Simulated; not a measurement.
**SiO2: opening a crack plane**

SiO2, P6_422, a = 5.039 Å, c = 5.525 Å. This isn't the usual stable structure of the compound. The program: LDA, PAW, 420 eV, Γ-centred 5×5×2 mesh on 18 atoms, Gaussian smearing 0.05 eV; no spin polarisation. One cut on (001) per cell of 18 atoms is opened rigidly by x, between planes of O and Si that stand 0.92 Å apart; y is the energy per area (21.987 Å², 1 eV/Å² = 16.02 J/m²).

| x (Å) | y (J/m²) |
| --- | --- |
| 0.00 | 0.000 |
| 0.25 | ? |
| 0.50 | 1.997 |
| 0.75 | 3.680 |
| 1.00 | 5.277 |
| 1.50 | 7.118 |
| 2.00 | 7.698 |
| 3.00 | 8.037 |
| 4.50 | 8.144 |
| 6.00 | 8.178 |

Question: Fit the universal binding curve y = W[1 − (1 + x/l) e^(−x/l)] to the other rows, give the peak stress, and predict the missing value.

Answer: Least squares gives W = 8.24 J/m² and l = 0.474 Å. The stress dy/dx peaks at x = l with W/(e l) = 64.0 GPa, for rigid faces. At x = 0.25: x/l = 0.527, y = 0.813 J/m². The run gave 0.595 J/m², so the fit is 0.218 J/m² too high, within twice the rms miss on the fitted rows (0.198 J/m²): the form describes this series only roughly.

Cost: 12 runs of about 3.5 core-minutes in all, on AMD EPYC 9R45 (Zen 5) (shared hosts).